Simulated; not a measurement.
Notes on Cs$_{2}$ZrF$_{6}$

```
Zr F Cs
1.0
     3.19707    5.53749    0.00000
    -3.19707    5.53749    0.00000
     0.00000    0.00000    4.99761
Zr F Cs
1 6 2
Cartesian
  0.0000 0.0000 0.0000
  -1.6625 4.6515 0.9895
  0.0000 1.7720 0.9895
  1.6625 4.6515 0.9895
  1.6625 6.4235 4.0081
  -1.6625 6.4235 4.0081
  0.0000 9.3030 4.0081
  -0.0003 3.6918 3.4583
  0.0003 7.3831 1.5393
```

Single point with PBE, no spin polarisation. Cutoff 420 eV, PAW datasets, 5×5×5 Γ-centred k mesh, gaussian filling (width 0.0538 eV).

(1) What does the stress say?

(2) Describe some of the short contacts.

(3) Where is the largest force?

(4) What is the band gap?

Origin: a database entry at a rescaled volume.

## Answers

(1) The pressure is 1.8 GPa (compression positive), so with the atoms held at these fractions the cell would first expand. The principal stresses 1.0, 1.0, 3.4 GPa differ, so its shape would change too.

(2) Zr–F at 2.03 Å: least valence density 0.70 e/Å³ and ELF 0.19 there. Cs–F at 3.13 Å: least valence density 0.07 e/Å³ and ELF 0.03 there, a closed-shell (ionic or weak) contact. Both are smooth PAW fields, read partly inside the augmentation spheres.

(3) The largest is on F5 (and as large on other atoms): 0.57 eV/Å, components (0.22, -0.13, -0.51). It makes 93° with the line to a nearest neighbour, Zr1 at 2.03 Å.

(4) The gap is 6.38 eV, direct at the points sampled.

The run behind this (9 atoms in its input) took 2 min of wall time on one thread (processor not recorded). The program was a development build.
